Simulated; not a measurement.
# NdSbTe (P4/nmm): reference runs, part 2 of 2

Earlier steps stand in the parts before.

### Step 3. Single point, PBE, collinear spin, ferromagnetic start (atoms moved at random, drawn with an rms of 0.05 Å)

Contents of input.yaml:

```yaml
crystal:
  lattice:
    - [4.34256079, 0.0, 0.0]
    - [0.0, 4.34256079, 0.0]
    - [0.0, 0.0, 9.59876622]
  atoms:
    - { symbol: Nd, position: [0.506798, -0.002249, 0.27699], spin: 3.0 }
    - { symbol: Nd, position: [-0.001508, 0.48668, 0.721714], spin: 3.0 }
    - { symbol: Te, position: [0.50011, 0.000153, 0.625985] }
    - { symbol: Te, position: [0.001491, 0.492567, 0.380885] }
    - { symbol: Sb, position: [0.5022, 0.507182, -0.003444] }
    - { symbol: Sb, position: [-0.012252, -0.003456, -0.002688] }
hamiltonian:
  xc: pbe
  pseudopotentials: { kind: paw }
magnetization:
  spin_polarized: true
kpoints:
  mp_grid: { grid: [6, 6, 3] }
scf:
  occupations: { method: fermi_dirac, width: 0.05 }
output:
  forces: true
  stress: true
  eigenvalues: true
  write_density: true
  write_potential: true
  elf: true
  volumetric_format: npy
```

Potentials or basis: built-in PAW.

Launch:

```
dft run input.yaml --threads 2 --pin off --max-ram 5120MiB --backend cpu --events-out ev --progress --plain --runs-dir out
```

Log:

```text
Warning: where this run starts from atoms, the 4f shell of Nd (site 0, from 0) starts with a moment of 3.13 μB, by Hund's first rule and in the place of the 3.00 μB that the deck gives it, the electrons of either spin spread evenly over its orbitals. The first iterations hold it so, then one of them chooses the order of the orbitals in the run's own bands; that SCF has its whole band count from the start. From atoms the spins of two such shells start parallel, and a state with them opposed can lie lower; the other sense is tried behind the close alone, where the run goes by scf.lower_state_search: standard or full and nothing bars that. To start from spheres of the given moment, with no order chosen, type scf.initial_density.shell_occupations: []
Warning: where this run starts from atoms, the 4f shell of Nd (site 1, from 0) starts with a moment of 3.13 μB, by Hund's first rule and in the place of the 3.00 μB that the deck gives it, the electrons of either spin spread evenly over its orbitals. The first iterations hold it so, then one of them chooses the order of the orbitals in the run's own bands; that SCF has its whole band count from the start. From atoms the spins of two such shells start parallel, and a state with them opposed can lie lower; the other sense is tried behind the close alone, where the run goes by scf.lower_state_search: standard or full and nothing bars that. To start from spheres of the given moment, with no order chosen, type scf.initial_density.shell_occupations: []
Warning: RAYON_NUM_THREADS=2 ignored (pool sized by the plan → 2); use --threads N
band count auto-derived: 61 (N_el = 90.0; filled up to band 45; 58 by the electrons, moments and atoms)
Engine: dft, x86_64-unknown-linux-gnu
Pseudopotentials: kind: paw
Pseudopotential: Nd, paw, valence charge 14, recommended cutoff 420 eV (normal), Nd.paw
Pseudopotential: Te, paw, valence charge 16, recommended cutoff 420 eV (normal), Te.paw
Pseudopotential: Sb, paw, valence charge 15, recommended cutoff 420 eV (normal), Sb.paw
Functional definition: PBE
  parameter kappa = 0.804
  parameter beta = 0.06672455060314922
  exchange = pbe_x(kappa = kappa, mu = beta*pi^2/3)
  correlation = pbe_c(beta = beta)
Crystal: 6 atoms, lattice volume = 181.012 Å³
Basis set: ecut = 420 eV, 3529 PW (Γ), exchange–correlation on 60×60×144 points (8 copies of the dense FFT grid, shifted against one another)
Bands: 61, of which v1, the nominal top of the filled ones, is band 45 counted from 1 (44 counted from 0)
Symmetry: 1 space group operations
Space group: P1 (ITA 1), of the structure as read, at distance tolerance 5.7e-5 Å
Magnetic group: BNS 1.1 (UNI 1), of the structure as read, at distance tolerance 5.7e-5 Å
k-points: 56 of 108 (time reversal used)
Non-local potential: Nd, projectors of the file, l = 0: 3, l = 1: 2, l = 2: 2, l = 3: 3
Non-local potential: Te, projectors of the file, l = 0: 2, l = 1: 2, l = 2: 2, l = 3: 2
Non-local potential: Sb, projectors of the file, l = 0: 2, l = 1: 2, l = 2: 2, l = 3: 2
PAW form: soft (Blöchl's): semilocal exchange-correlation on the pseudo side does not see the compensation charge
PAW one-centre angular grid: Nd, 590 points (default); XC on 64 Gauss nodes
PAW one-centre angular grid: Te, 590 points (default); XC on 64 Gauss nodes
PAW one-centre angular grid: Sb, 590 points (default); XC on 64 Gauss nodes
Initial density: superposition of atomic densities (chi_scale 0.1, normalization cell, long waves kept (reshape's long-wave potential 0.13 eV rms))
Initial wavefunctions: pseudopotential atomic-orbital guess
Functional: x = pbe(κ = 0.804, μ = 0.2195149727645171), c = pbe(β = 0.06672455060314922)
SCF iter   1: F=—  HF=-41623.950779 eV  |F-HF|=—  |Δ(HF+E_count)|=         —  Δρ=5.68e-2 (↑5.68e-2 ↓3.81e-2)  dr2=2.28e1  dr2_m=2.57e0  M=6.680 μB ∫|m|=7.210 μB  β_m=0.30  ethr=3.10e-3  ⟨swp⟩=6.1  Hψ=25761  notcnv=0  defer=43
[... 64 lines left out ...]
SCF 1 converged in 55 iterations: F = -41597.764859 eV  dr2 = 5.95e-8
SCF converged after 55 iterations
Magnetization: 0.0027 μB (45.0013 up, 44.9987 down)
Absolute magnetization: 6.8141 μB (∫|ρ↑−ρ↓|, with the PAW one-centre terms)
Spin contamination: 3.2025 ħ² per cell (⟨S²⟩ above its minimum at these occupations)
Per-site moments (μB) at R_I (Å): [(3.2129932622163073, 1.3191394370474663), (-3.19650609478124, 1.303927245806056), (0.04029038979917834, 1.303927245806056), (-0.04369080834728911, 1.3191394370474663), (-0.002483190606795606, 1.2348778086753593), (-0.002469401490630007, 1.2348778086753593)]
Free energy (F): -41597.764859 eV
Harris-Foulkes:  -41597.764859 eV  (|F-HF|=4.98e-8)
Internal energy: -41597.749772 eV  (E = F + TS)
E sigma→0 (E₀):  -41597.757316 eV
Entropy (-TS):   -0.015087 eV (-2.514 meV/atom)
Fermi energy:    10.842596 eV
--- Per-component energies (eV) ---
  E_band       = -790.872157
  E_kinetic    = 1491.862968
  E_local      = -6807.252778  (includes V_loc(G=0)·N_el)
  E_nonlocal   = 206.203482
  E_hartree    = 3506.551611
  E_xc         = -974.902815
  E_vxc        = -886.546754  (∫ρ·V_xc dr)
  E_paw        = -30086.398795  (= ΣΔE_a)
  E_vpaw       = -1808.237000  (= ΣTr[D̂ρ^β])
  E_aug_tail   = -0.000371  (compensation charges beyond the density's cutoff)
  E_ewald      = -8933.813075
  E_smearing   = -0.015087  (= −TS)
  E_closure    = 0.000000  (closes the sum)
  Σ components = -41597.764859   (vs F -41597.764859, Δ=0.00e0)
--- Forces (eV/Å), atoms counted from 1 ---
  atom   1  Nd    -0.14518467    -0.04401082     0.09784768
  atom   2  Nd     0.03530473     0.26403265    -0.00930902
  atom   3  Te    -0.02273243    -0.22756421     0.12590749
  atom   4  Te     0.07206714     0.08526833    -0.41261138
  atom   5  Sb    -0.02831996    -0.05712344     0.10906718
  atom   6  Sb     0.08886349    -0.02059989     0.08910270
  max |Σ_I F_I| component: 4.65e-6 eV/Å
--- Stress (GPa, compression-positive) ---
        0.443246       0.037901      -0.046385
        0.037929       0.411073       0.139089
       -0.046388       0.139317      -0.640102
  P = ⅓ Tr σ = 0.0714 GPa (0.714 kbar)
--- Band table (eV; the first three rows and the last of 112) ---
  k-point 0 ↑: bands = ["-26.3939", "-25.0636", "-25.0530", "-25.0469", "-25.0456", "-25.0441", "-25.0412", "-25.0395", "-25.0373", "-25.0352", "-25.0295", "-24.8722", "-17.8906", "-17.8078", "-17.6933", "-17.6401", "-17.6380", "-17.6234", "-17.6131", "-17.5870", "-17.5859", "-17.5197", "-7.6441", "-7.5263", "-7.5166", "-6.5361", "-6.3811", "-6.3644", "-0.5019", "0.3040", "0.7724", "5.2564", "7.3752", "7.8477", "8.1268", "8.1440", "9.1549", "9.1720", "10.2089", "10.2507", "10.3151", "10.4152", "10.4654", "10.6285", "10.8191", "11.1727", "11.2371", "11.3216", "11.4079", "11.7116", "12.4735", "12.5707", "12.7266", "12.7627", "12.9814", "13.3019", "13.3224", "13.3663", "13.6852", "13.7155", "13.7431"]
  k-point 1 ↑: bands = ["-26.3939", "-25.0637", "-25.0530", "-25.0469", "-25.0456", "-25.0441", "-25.0412", "-25.0395", "-25.0373", "-25.0352", "-25.0295", "-24.8722", "-17.8906", "-17.8078", "-17.6933", "-17.6401", "-17.6380", "-17.6234", "-17.6131", "-17.5870", "-17.5859", "-17.5197", "-7.6433", "-7.5262", "-7.5166", "-6.5379", "-6.3811", "-6.3644", "-0.3625", "0.0562", "0.8696", "5.2568", "7.1863", "8.1262", "8.1466", "8.4802", "9.1439", "9.1616", "10.0227", "10.2028", "10.2665", "10.3115", "10.3482", "10.4744", "10.6240", "11.1107", "11.2746", "11.3201", "11.4067", "11.9203", "12.5144", "12.5452", "12.7219", "12.7595", "13.2797", "13.3109", "13.3460", "13.4091", "13.7505", "13.8293", "13.8711"]
  k-point 2 ↑: bands = ["-26.3926", "-25.0623", "-25.0532", "-25.0475", "-25.0460", "-25.0440", "-25.0412", "-25.0392", "-25.0372", "-25.0352", "-25.0292", "-24.8710", "-17.8732", "-17.7995", "-17.7002", "-17.6372", "-17.6348", "-17.6335", "-17.6144", "-17.5906", "-17.5893", "-17.5261", "-7.6373", "-7.5662", "-7.5155", "-6.5276", "-6.4317", "-6.3641", "-0.2844", "0.4320", "0.8528", "4.3945", "7.2267", "8.0060", "8.3837", "8.7424", "8.9689", "9.0932", "9.5348", "10.0222", "10.2626", "10.2926", "10.4144", "10.6188", "10.8310", "11.0993", "11.2361", "11.2698", "11.5367", "12.2248", "12.5266", "12.6338", "12.6543", "12.7849", "13.0404", "13.1476", "13.2867", "13.3531", "13.4983", "13.6076", "13.9131"]
  k-point 55 ↓: bands = ["-26.3137", "-25.0920", "-25.0485", "-25.0467", "-25.0455", "-25.0439", "-25.0395", "-25.0388", "-25.0381", "-25.0368", "-25.0279", "-24.8972", "-17.7883", "-17.7827", "-17.7461", "-17.7434", "-17.6470", "-17.6453", "-17.5823", "-17.5819", "-17.5413", "-17.5401", "-7.5922", "-7.5839", "-7.5370", "-6.5798", "-6.5610", "-6.5129", "0.6981", "0.7040", "2.3665", "2.3989", "6.0744", "6.1023", "7.6052", "7.6053", "9.0444", "9.1233", "9.4269", "9.4336", "9.5992", "9.6134", "10.3024", "10.3250", "10.3441", "11.1647", "11.1691", "11.1799", "11.4981", "12.5694", "12.5868", "12.5926", "12.6330", "13.0998", "13.1913", "13.2071", "13.9494", "14.0177", "14.3724", "14.3804", "15.1222"]
```

It took 6.7 min on 2 threads of AMD EPYC 7B13 (Zen 3), shared host; peak memory 1.5 GiB.

What came out:

```yaml
Free_energy: -41597.7649 eV
Pressure: 0.1 GPa
Band_gap_on_the_k_mesh: none (metal or under the smearing width)
Net_moment: 0.00 μB per cell
Absolute_moment: 6.81 μB per cell
Site_moments: Nd +3.21, -3.20; Te +0.04, -0.04; Sb -0.00 μB
```

Stress tensor (GPa, compression positive):
```
 0.44  0.04 -0.05
 0.04  0.41  0.14
-0.05  0.14 -0.64
```

Caveat: the magnetic or orbital state may not be the lowest; spin-orbit coupling is left out, which moves the levels of the heavy elements; without U or exact exchange the f levels are misplaced, which can close gaps and shift moments and volumes; the starting moments weren't kept. The state reached can hang on the start; a lower one may exist.
